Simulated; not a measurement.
**How much do the gradients of ZnS with fluorine replacing S depend on the method?**

Cell: a supercell of ZnS (space group P6_3mc) built from a COD entry, with the ions relaxed around the defect (PBE).

```cif
data_Zn12S11F
_symmetry_space_group_name_H-M 'P31m'
_symmetry_Int_Tables_number 157
_cell_length_a 6.6211
_cell_length_b 6.6211
_cell_length_c 12.5200
_cell_angle_alpha 90.000
_cell_angle_beta 90.000
_cell_angle_gamma 120.000
loop_
_atom_site_label
_atom_site_type_symbol
_atom_site_symmetry_multiplicity
_atom_site_Wyckoff_symbol
_atom_site_fract_x
_atom_site_fract_y
_atom_site_fract_z
Zn1 Zn 3 c 0.6643 0.6643 0.9969
Zn4 Zn 3 c 0.6685 0.6685 0.5043
Zn7 Zn 1 a 0.0000 0.0000 0.2163
Zn8 Zn 2 b 0.3333 0.6667 0.2503
Zn10 Zn 3 c 0.0000 0.6646 0.7506
S13 S 3 c 0.6627 0.6627 0.1876
S16 S 3 c 0.6700 0.6700 0.6875
F F 1 a 0.0000 0.0000 0.4654
S20 S 2 b 0.3333 0.6667 0.4374
S22 S 3 c 0.0000 0.6676 0.9375
```

One atom of each set is listed.

First run. The numbers come from a DFT calculation (PBE, plane waves and PAW, scalar-relativistic, 420 eV cutoff, Γ-centred 3×3×2 k-points, Fermi–Dirac smearing 0.01 eV, cell charge +1).

```json
{"site": "Zn1", "V_zz (10²¹ V/m²)": "1.92", "η": "0.25"}
{"site": "Zn4", "V_zz (10²¹ V/m²)": "6.78", "η": "0.41"}
{"site": "Zn7", "V_zz (10²¹ V/m²)": "14.87", "η": "0.00"}
{"site": "Zn8", "V_zz (10²¹ V/m²)": "-0.069", "η": "0.00"}
{"site": "Zn10", "V_zz (10²¹ V/m²)": "-0.34", "η": "0.16"}
{"site": "S13", "V_zz (10²¹ V/m²)": "1.99", "η": "0.04"}
{"site": "S16", "V_zz (10²¹ V/m²)": "1.90", "η": "0.18"}
{"site": "F", "V_zz (10²¹ V/m²)": "-7.27", "η": "0.00"}
{"site": "S20", "V_zz (10²¹ V/m²)": "-2.06", "η": "0.00"}
{"site": "S22", "V_zz (10²¹ V/m²)": "0.39", "η": "0.13"}
```

Second run. The same atoms and settings, except that the functional is r2SCAN and the cutoff is 500 eV.

(1) What does the second run give?

Results:

(1) 

```
site    V_zz     η  change of V_zz
 Zn1    1.98  0.25           +0.06
 Zn4    6.95  0.41           +0.17
 Zn7   15.06  0.00           +0.19
 Zn8  -0.039  0.00           +0.03
Zn10   -0.35  0.15           -0.01
 S13    1.93  0.11           -0.06
 S16    1.84  0.18           -0.06
   F   -6.92  0.00           +0.35
 S20   -2.10  0.00           -0.04
 S22    0.40  0.09           +0.01
```

The largest change of V_zz is on F, from -7.27 to -6.92. In per cent, |V_zz| changes by +1 to +3 on Zn, -4 to +2 on S, -5 on F (all sites that start above 0.5).

The defect repeats with the cell of 24 atoms, so it feels its images: sites between two images don't show the values beside a lone defect, and zeros or small values of η there can come from the images' arrangement. S and Zn carry a gradient in the pure host already, so the values there aren't the defect's effect alone. The relaxation keeps the site symmetry 3m of the start, so the impurity can move only along its axis; a start off the site could end lower. A uniform background compensates the cell's charge.
For the second run: With these PAW files V_zz is typically within 2 to 3 % of all-electron values, but misses above 10 % occur on Zn.

Of two timed runs behind this (inputs of 24 atoms), the shorter took 2.5 min of wall time and the longer 6.4 min, on one thread of Arm Neoverse V2. Launch command: `dft run input.yaml --threads 1 --pin off --max-ram 3072MiB --backend cpu --events-out ev --progress --plain --runs-dir out`. The machines were shared, so the times are rough. The program was a development build.
